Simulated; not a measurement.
input.yaml

```yaml
crystal:
  lattice:
    - [3.053, 0.0, 0.0]
    - [0.0, 3.053, 0.0]
    - [0.0, 0.0, 3.389]
  atoms:
    - { symbol: Ta, position: [0.5, 0.5, 0.5] }
    - { symbol: Ru, position: [0.0, 0.0491320013, 0.0] }
basis:
  ecutwfc: 420
kpoints:
  mp_grid: { grid: [12, 12, 12] }
hamiltonian:
  xc: pbesol
scf:
  occupations: { method: gaussian, width: 0.1 }
output:
  forces: true
  stress: true
  eigenvalues: true
```

Command:
```bash
dft run input.yaml --threads 1 --pin off --max-ram 1331MiB --backend cpu --events-out ev --progress --plain --runs-dir out
```

Level of theory: DFT PBEsol, scalar-relativistic, plane waves, PAW.

Part of what the program printed, abridged (final results; tables in files aren't shown):

```
the search or the solves at the SCF's close seem to have found levels that the self-consistency loop had missed (the run counts 1). By its estimate they hold under 1e-12 electrons; where the run keeps them, the occupations were computed again with them
SCF 1 converged in 6 iterations: F = -15623.523723 eV  dr2 = 1.21e-8
SCF converged after 6 iterations
Free energy (F): -15623.523723 eV
Harris-Foulkes:  -15623.523723 eV  (|F-HF|=9.12e-9)
Internal energy: -15623.513427 eV  (E = F + TS)
E sigma→0 (E₀):  -15623.518575 eV
Entropy (-TS):   -0.010295 eV (-5.148 meV/atom)
Fermi energy:    21.269840 eV
--- Per-component energies (eV) ---
  E_band       = -175.013512
  E_kinetic    = 880.620738
  E_local      = -1934.782898  (includes V_loc(G=0)·N_el)
  E_nonlocal   = 362.087154
  E_hartree    = 648.830990
  E_xc         = -406.694503
  E_vxc        = -442.784171  (∫ρ·V_xc dr)
  E_paw        = -11672.083467  (= ΣΔE_a)
  E_vpaw       = -337.813048  (= ΣTr[D̂ρ^β])
  E_aug_tail   = -0.000033  (compensation charges beyond the density's cutoff)
  E_ewald      = -3501.958351
  E_core_change = 0.466942  (= ΣΔE_core)
  E_smearing   = -0.010295  (= −TS)
--- Forces (eV/Å), atoms counted from 1 ---
  atom   1  Ta     0.00000000     0.72991046     0.00000000
  atom   2  Ru     0.00000000    -0.73002096     0.00000000
--- Stress (GPa, compression-positive) ---
       -3.525967       0.000000       0.000000
        0.000000      -4.804120       0.000000
        0.000000       0.000000      -2.234485
  P = ⅓ Tr σ = -3.5215 GPa (-35.215 kbar)
--- Band table (eV; the first three rows and the last of 343) ---
  k-point 0: bands = ["-51.5752", "-47.0313", "-21.5977", "-21.5716", "-21.5476", "-13.4653", "-13.3295", "-13.3232", "12.6074", "15.3922", "15.6800", "18.8388", "18.9946", "19.8191", "21.5941", "23.0703", "25.5323", "25.5699", "25.8212"]
  k-point 1: bands = ["-51.5749", "-47.0312", "-21.5999", "-21.5708", "-21.5469", "-13.4789", "-13.3300", "-13.3241", "12.7426", "15.4847", "15.7405", "18.8588", "19.0164", "19.8511", "21.4239", "23.0479", "25.2893", "25.4282", "25.4694"]
  k-point 2: bands = ["-51.5739", "-47.0312", "-21.6060", "-21.5685", "-21.5452", "-13.5159", "-13.3313", "-13.3267", "13.1362", "15.7421", "15.9197", "18.9211", "19.0774", "19.9405", "20.9734", "22.9471", "24.5948", "24.6268", "25.2873"]
  k-point 342: bands = ["-51.5459", "-46.9860", "-21.7084", "-21.6821", "-21.6058", "-13.7384", "-13.7301", "-13.5705", "17.3933", "17.7089", "17.8603", "18.2771", "18.7271", "18.7869", "20.9413", "21.5675", "25.0295", "26.4522", "28.6704"]
```

The run converged.

Spin-orbit coupling is left out, which matters for the bands of heavy elements.

Time and hardware: the PBEsol single point behind this (2 atoms in its input) took 20 s (wall time) on one thread (processor not recorded). The program was a development build.
